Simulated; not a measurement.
# ZrO₂: the gap from level to level

A database entry relaxed whole under r2SCAN at zero pressure (Pca2_1, No. 29):

```yaml
crystal:
  lattice:
    - [5.28705, 0.00000, 0.00000]
    - [0.00000, 5.07226, 0.00000]
    - [0.00000, 0.00000, 5.09751]
  atoms:
    - { symbol: Zr, position: [0.96951, 0.73363, 0.75117] }
    - { symbol: Zr, position: [0.03049, 0.26637, 0.25117] }
    - { symbol: Zr, position: [0.46951, 0.26637, 0.75117] }
    - { symbol: Zr, position: [0.53049, 0.73363, 0.25117] }
    - { symbol: O, position: [0.63414, 0.93238, 0.89290] }
    - { symbol: O, position: [0.36586, 0.06762, 0.39290] }
    - { symbol: O, position: [0.13414, 0.06762, 0.89290] }
    - { symbol: O, position: [0.86586, 0.93238, 0.39290] }
    - { symbol: O, position: [0.77095, 0.46379, 0.99993] }
    - { symbol: O, position: [0.22905, 0.53621, 0.49993] }
    - { symbol: O, position: [0.27095, 0.53621, 0.99993] }
    - { symbol: O, position: [0.72905, 0.46379, 0.49993] }
```

Its volume is 11.39 Å³ an atom, +1.0 % against the entry's 11.28, a cell as deposited in COD (1989).

Single points on this cell with plane-wave PAW DFT (r2SCAN 500 eV, hybrids 420 eV; fermi-dirac occupations of width 0.020 eV; no moments): r2SCAN on a 6×6×6 Γ-centred mesh; HSE06 on a 2×2×2 Γ-centred mesh; PBE0 on a 2×2×2 Γ-centred mesh.

Problem. How do gap, pressure and charges move from level to level?

Solution. The runs give:

```tsv
level	gap (eV), or kind	pressure (GPa)	Bader charge of Zr (e)	Bader charge of O (e)
r2SCAN	4.41	0.0	+2.69	-1.35
HSE06	5.52	-2.5	+2.74	-1.37
PBE0	6.30	-2.4	+2.74	-1.37
```

Under r2SCAN the gap is 4.41 eV, over mesh and band path. HSE06 moves it by +1.11 eV and PBE0 by +1.89 eV; PBE0 keeps its exact exchange at long range, which widens the gap over HSE06's by 0.77 eV on their common mesh. The charge on Zr goes from +2.69 to +2.74 e under HSE06.

Caveats: the relaxation kept the start's symmetry; HSE06 is read on its mesh and at the zone's corners, PBE0 on its mesh alone; hybrid pressures are good to a few tenths of a GPa; pressure is positive in compression.

Run times: 4 timed runs behind this (inputs of 12 atoms) needed 54 s to 1.7 min of wall time each, on 4 threads of Intel Xeon Platinum 8488C (Sapphire Rapids). Launch command: `dft run input.yaml --threads 4 --pin off --max-ram 10240MiB --backend cpu --events-out ev --progress --plain --runs-dir out`. The hosts were shared with other jobs. The program was a development build.
